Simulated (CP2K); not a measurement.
Runs of CP2K 2026.2 on C. Symmetry: Fd-3m, No. 227, cubic system. Conventional cell: a = 3.567 Å, b = 3.567 Å, c = 3.567 Å, α = 90.00°, β = 90.00°, γ = 90.00°. Around C (site symmetry -43m) lie 4 C at 1.54 Å. This isn't the form of C at room conditions, which is graphite.

| task | level | potentials or basis | cell | smearing | quickstep method | NGRIDS | EXTRAPOLATION | potentials | optimiser | gap on the mesh (eV) | pressure (GPa) | relaxed volume (Å³/atom) |
| --- | --- | --- | --- | --- | --- | --- | --- | --- | --- | --- | --- | --- |
| relaxation of cell and atoms | PBEsol | POTENTIAL_UZH C GTH-PBE-q4; TZVP-MOLOPT-PBE-GTH basis | relaxed | fermi-dirac 0.05 eV | GPW | 4 | USE_PREV_P | C GTH-PBE-q4 of POTENTIAL_UZH | BFGS | 4.39 | 0.0 | 5.68 |
| relaxation of cell and atoms | LDA | GTH_POTENTIALS C GTH-PADE-q4; TZVP-MOLOPT-PBE-GTH basis | relaxed | fermi-dirac 0.05 eV | GPW | 4 | USE_PREV_P | C GTH-PADE-q4 of GTH_POTENTIALS | BFGS | (a) | 0.0 | 5.53 |
| single point | PBE | POTENTIAL_UZH C GTH-PBE-q4; TZVP-MOLOPT-PBE-GTH basis | atoms moved at random, drawn with an rms of 0.05 Å | fermi-dirac 0.05 eV | GAPW_XC | 5 | - | C GTH-PBE-q4 of POTENTIAL_UZH | - | 3.95 | 4.5 | - |
| single point | PBE | POTENTIAL_UZH C GTH-PBE-q4; TZVP-MOLOPT-PBE-GTH basis | as given | gaussian 0.021 eV | GPW | 4 | - | C GTH-PBE-q4 of POTENTIAL_UZH | - | 4.54 | 3.8 | - |
| single point | PBE | POTENTIAL_UZH C GTH-PBE-q4; TZVP-MOLOPT-PBE-GTH basis | as given | gaussian 0.012 eV | GPW | 4 | - | C GTH-PBE-q4 of POTENTIAL_UZH | - | 4.54 | 3.8 | - |

Alike in all rows: no spin polarisation; k mesh 13 × 13 × 13.

Question: Fill in the values left out.

Answer: (a) 4.57.

Caveats: an odd mesh through Γ misses points on the zone boundary, where band edges often lie; the basis of atomic orbitals isn't converged, which shifts pressures, moduli and gaps; the run breaks the cell's symmetry a little (some runs); the potentials were made for another functional, which shifts forces and pressure (some runs).

Wall-clock times with 2 atoms in the input: PBE single point (3 runs), 55 s to 4.9 min each; LDA cell relaxation, 5.7 min; PBEsol cell relaxation, 6.6 min. They ran on one thread of Arm Neoverse V1 or Arm Neoverse V2. Launch command of the longest: `OMP_NUM_THREADS=1 cp2k.psmp -i c_vcrelax.inp -o c_vcrelax.out`. This isn't a like-for-like benchmark. The hosts were shared, so the times are rough.
